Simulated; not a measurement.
CaSi$_{2}$: a run of the program with trial settings.

```yaml
crystal:
  lattice:
    - [2.1176583589, 1.0907836256, 5.2508560206]
    - [-1.7491104794, 0.9803691219, 5.1400386209]
    - [0.0886521745, -2.5252907104, 5.2907752417]
  atoms:
    - { symbol: Ca, position: [0.0, 0.0, 0.0] }
    - { symbol: Si, position: [0.80316045, 0.80316045, 0.80316045] }
    - { symbol: Si, position: [0.19683955, 0.19683955, 0.19683955] }
total_charge: 2
basis:
  ecutwfc: 420
  ecutrho_ratio: 5
kpoints:
  mp_grid: { grid: [3, 3, 3] }
hamiltonian:
  xc: pbe
scf:
  occupations: { method: gaussian, width: 0.1 }
output:
  forces: true
  stress: true
  eigenvalues: true
```

Command:

```bash
dft run input.yaml --threads 1 --pin off --max-ram 1331MiB --backend cpu --events-out ev --progress --plain --runs-dir out
```

Output, shortened (HF is the Harris–Foulkes energy, dr2 the density residual in eV):

```text
basis.fft_grid_basis auto: the FFT boxes are laid along the combinations [[1, -1, 0], [0, 1, -1], [0, 1, 0]] of the cell's own vectors, 3.870, 3.961 and 5.517 Å long. The dense box has 30×30×45 points. Along the cell's own vectors, as sized, it would have 45×45×45, 2.25 times as many …
Pseudopotential: Ca, paw, valence charge 10, recommended cutoff 420 eV (normal)
Pseudopotential: Si, paw, valence charge 4, recommended cutoff 420 eV (normal)
Crystal: 3 atoms, lattice volume = 71.800 Å³
Basis set: ecut = 420 eV, 1407 PW (Γ), FFT grids on a1−a2, a2−a3, a2, exchange–correlation on 60×60×90 points (8 copies of the dense FFT grid, shifted against one another)
Bands: 12, of which v1, the nominal top of the filled ones, is band 8 counted from 1 (7 counted from 0)
Symmetry: 2 space group operations
Space group: P-1 (ITA 2), of the structure as read, at distance tolerance 4.2e-5 Å
k-points: 14 of 27
Initial density: superposition of atomic densities (neutral atoms scaled as one to the charged cell's electrons: chi_scale 0, normalization atom), corrected by the library's trained network
SCF iter   1: HF=-3108.374260 eV  Δρ=1.67e-1  dr2=3.96e1
SCF iter   2: HF=-3101.137248 eV  Δρ=2.46e-2  dr2=7.56e-1
SCF iter   3: HF=-3100.895623 eV  Δρ=1.51e-2  dr2=3.13e-1
SCF iter   4: HF=-3100.796578 eV  Δρ=4.21e-3  dr2=1.81e-2
   ...
SCF iter   8: HF=-3100.803276 eV  Δρ=5.94e-5  dr2=8.18e-6
SCF iter   9: HF=-3100.803273 eV  Δρ=1.36e-5  dr2=4.13e-7
SCF iter  10: F=-3100.803273 eV  HF=-3100.803273 eV  Δρ=1.58e-6  dr2=3.03e-9
SCF 1 converged in 10 iterations: F = -3100.803273 eV  dr2 = 3.03e-9
SCF converged after 10 iterations
Free energy (F): -3100.803273 eV
E sigma→0 (E₀):  -3100.799115 eV
Entropy (-TS):   -0.008316 eV (-2.772 meV/atom)
Fermi energy:    5.343321 eV
--- Forces (eV/Å), atoms counted from 1 ---
  atom   1  Ca     0.00000000     0.00000000     0.00000000
  atom   2  Si    -0.16193669     0.13977459     1.45785092
  atom   3  Si     0.16193669    -0.13977459    -1.45785092
--- Stress (GPa, compression-positive) ---
       16.315000      -2.800949      -2.298006
       -2.800949      10.969552       2.120835
       -2.298005       2.120836      23.451151
  P = ⅓ Tr σ = 16.9119 GPa (169.119 kbar)
```

Settings here are deliberately varied, not converged. The charged cell sits in a uniform compensating background.

Timing: of two timed runs behind this (PBE single point; inputs of 3 atoms), the shorter needed 3.7 s of wall time and the longer 3.8 s, on one thread (processor not recorded). The program was a development build.
